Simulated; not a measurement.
The cell is a 20-atom cell of As2S3 (P2_1/c) from a materials database; cell and atoms were relaxed with r2SCAN+rVV10. It is monoclinic, P2_1/c (No. 14); a = 4.277 Å, b = 9.634 Å, c = 12.194 Å, β = 110.0° in the conventional setting, 23.60 Å³ an atom. As has 3 S at 2.25–2.30 Å; As has 3 S at 2.27–2.29 Å; S has 2 As at 2.29–2.30 Å; S has 2 As at 2.28–2.29 Å; S has 2 As at 2.25–2.27 Å.

```
CELL_PARAMETERS angstrom
4.27717 0.00000 0.00027
0.00000 9.63416 0.00000
-4.17926 0.00000 11.45526
ATOMIC_POSITIONS crystal
As 0.37575 0.17911 0.51254
As 0.62425 0.67911 0.98746
As 0.62425 0.82089 0.48746
As 0.37575 0.32089 0.01254
As 0.09868 0.30734 0.73399
As 0.90132 0.80734 0.76601
As 0.90132 0.69266 0.26601
As 0.09868 0.19266 0.23399
S 0.94235 0.20576 0.87736
S 0.05765 0.70576 0.62264
S 0.05765 0.79424 0.12264
S 0.94235 0.29424 0.37736
S 0.16650 0.10261 0.65129
S 0.83350 0.60261 0.84871
S 0.83350 0.89739 0.34871
S 0.16650 0.39739 0.15129
S 0.61284 0.12215 0.09925
S 0.38716 0.62215 0.40075
S 0.38716 0.87785 0.90075
S 0.61284 0.37785 0.59925
```

3 runs of the program on this cell differ in the functional (and in the settings that go with it). Levels are in eV from each run's valence top; v1 is the last filled band, c1 the first empty one.

Run A, mean stress +0.2 GPa (compression positive):
```
point     v5     v3     v1    c1    c2    c3
    Γ  -0.70  -0.66  -0.19  2.75  3.01  3.21
    Z  -0.70  -0.61  -0.48  2.79  2.79  3.30
    D  -0.80  -0.54  -0.35  2.85  2.85  3.28
    B  -0.81  -0.50  -0.26  2.79  2.79  3.28
```

Run B, mean stress +0.1 GPa (compression positive):
```
point     v5     v3     v1    c1    c2    c3
    Γ  -0.71  -0.67  -0.19  3.45  3.71  3.92
    Z  -0.71  -0.62  -0.49  3.50  3.50  4.01
    D  -0.81  -0.55  -0.35  3.55  3.55  3.99
    B  -0.82  -0.51  -0.26  3.49  3.49  3.99
```

Run C, mean stress +0.8 GPa (compression positive):
```
point     v5     v3     v1    c1    c2    c3
    Γ  -0.71  -0.59  -0.21  2.16  2.37  2.57
    Z  -0.69  -0.55  -0.48  2.16  2.16  2.73
    D  -0.76  -0.52  -0.34  2.22  2.22  2.64
    B  -0.76  -0.46  -0.26  2.18  2.18  2.65
```

**Question.** Match the runs to r2SCAN, HSE06, PBE0.

**Answer.** A is HSE06, B is PBE0, C is r2SCAN. In order of the gap: r2SCAN 2.10, HSE06 2.71, PBE0 3.40 eV.

No spin polarisation and no zero-point or thermal motion.

Spin-orbit coupling is left out.

The program warns that its thresholds are loose for a hybrid's stress.

The meshes of the hybrids are coarse, so their gaps aren't converged to the digits shown.

Run times: 6 timed runs behind this (inputs of 20 atoms) took 21 s to 3.9 min of wall time each (median 72 s), on one NVIDIA H100 GPU, with 2 threads of AMD EPYC 7R13 (Zen 3). For example: PBE band structure, 21 s; r2SCAN single point, 29 s; r2SCAN+rVV10 relaxation, 56 s; PBE0 single point, 2.6 min; HSE06 single point, 3.9 min. This isn't a like-for-like benchmark. The hosts were shared, so the times are rough. The program was a development build.
